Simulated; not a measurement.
Runs of the program on MgS. Symmetry: F-43m, No. 216, cubic system. Conventional cell: a = 5.666 Å, b = 5.666 Å, c = 5.666 Å, α = 90.00°, β = 90.00°, γ = 90.00°. Around S (site symmetry -43m) lie 4 Mg at 2.45 Å. Mg (site symmetry -43m) has 4 S at 2.45 Å as nearest neighbours. The cell comes from a database or a generator and needn't be the stable form of this composition.

```tsv
task	level	potentials or basis	k mesh	cutoff (eV)	smearing	basis error allowed	mesh quality	gap on the mesh (eV)	pressure (GPa)	V0 of scaled cells (Å³/atom)	B0 (GPa)
band structure	r2SCAN	all-electron LAPW, scalar-relativistic	8 × 8 × 8	208	fermi-dirac 0.05 eV	0.001 eV/atom	not flagged	4.13	-0.1	-	-
single point	HSE06	all-electron PAW datasets made for the crystal	6 × 6 × 6	250	fermi-dirac 0.05 eV	-	not flagged	4.51	-	-	-
single point	HSE06	all-electron PAW datasets made for the crystal	4 × 4 × 4	250	fermi-dirac 0.05 eV	-	coarse	4.52	-	-	-
equation of state	PBEsol	all-electron LAPW, scalar-relativistic	8 × 8 × 8	-	fermi-dirac 0.05 eV	0.001 eV/atom	not flagged	-	-	22.56	(b)
equation of state	r2SCAN	all-electron LAPW, scalar-relativistic	8 × 8 × 8	-	fermi-dirac 0.05 eV	0.001 eV/atom	not flagged	-	-	(a)	60
single point	PBE0	all-electron PAW datasets made for the crystal	6 × 6 × 6	250	fermi-dirac 0.05 eV	-	not flagged	5.19	-	-	-
single point	LDA	all-electron LAPW, scalar-relativistic	8 × 8 × 8	209	gaussian 0.02 eV	0.001 eV/atom	not flagged	3.17	-2.2	-	-
single point	r2SCAN+D4	all-electron LAPW, scalar-relativistic	8 × 8 × 8	208	fermi-dirac 0.05 eV	0.001 eV/atom	not flagged	4.13	-0.7	-	-
```

Alike in all rows: no spin polarisation; cell as given.

Estimate the missing entries.

(a) 22.68; (b) 58.

Caveats: some runs use coarse meshes.

A k mesh can miss the band edges.

Not every run made on this cell is shown here.

Wall times with 2 atoms in the input: r2SCAN+D4 single point, 6.2 s; LDA single point, 6.3 s; r2SCAN band structure, 24 s; HSE06 single point (2 runs), 58 s to 2.1 min each; PBEsol equation of state, 2.1 min; PBE0 single point, 2.2 min; r2SCAN equation of state, 2.2 min. They ran on one thread of various AMD EPYC and Intel Xeon processors. The times give a sense of scale, and aren't a controlled comparison. The hosts were shared with other jobs. The program was a development build.
